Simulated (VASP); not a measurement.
# CdF2: equation of state with PBE

The system is CdF2.

```
CELL_PARAMETERS angstrom
0.00000 2.69400 2.69400
2.69400 0.00000 2.69400
2.69400 2.69400 0.00000
ATOMIC_POSITIONS crystal
Cd 0.00000 0.00000 0.00000
F 0.75000 0.75000 0.75000
F 0.25000 0.25000 0.25000
```

```yaml
Program: VASP 6.6.1
Task: equation of state
Functional: PBE
Potentials_or_basis: VASP PAW PBE potentials, release 64 (Cd, F)
Cutoff: 520 eV
k_mesh: 9 × 9 × 9
Occupations: fermi-dirac, width 0.05 eV
Spin: no spin polarisation
Further_INCAR_settings: ALGO = Normal; EDIFF = 1e-07; NBANDS = 20
```

The equilibrium volume is 13.85 Å³/atom (rough: see the caveat). The bulk modulus is 94 GPa (rough).

Energy against volume, from the lowest point:
```
volume (Å³/atom)  energy (meV/atom)
          12.253              67.86
          12.513              45.56
          12.774              28.29
          13.035              15.59
          13.295               6.89
          13.556               1.81
          13.817               0.00
```

All runs of the series together: 2.1 min on 1 thread of Intel(R) Xeon(R) Platinum 8559C (Emerald Rapids), with other jobs on the host.

Caveat: the minimum lies near or beyond the end of the volumes run.
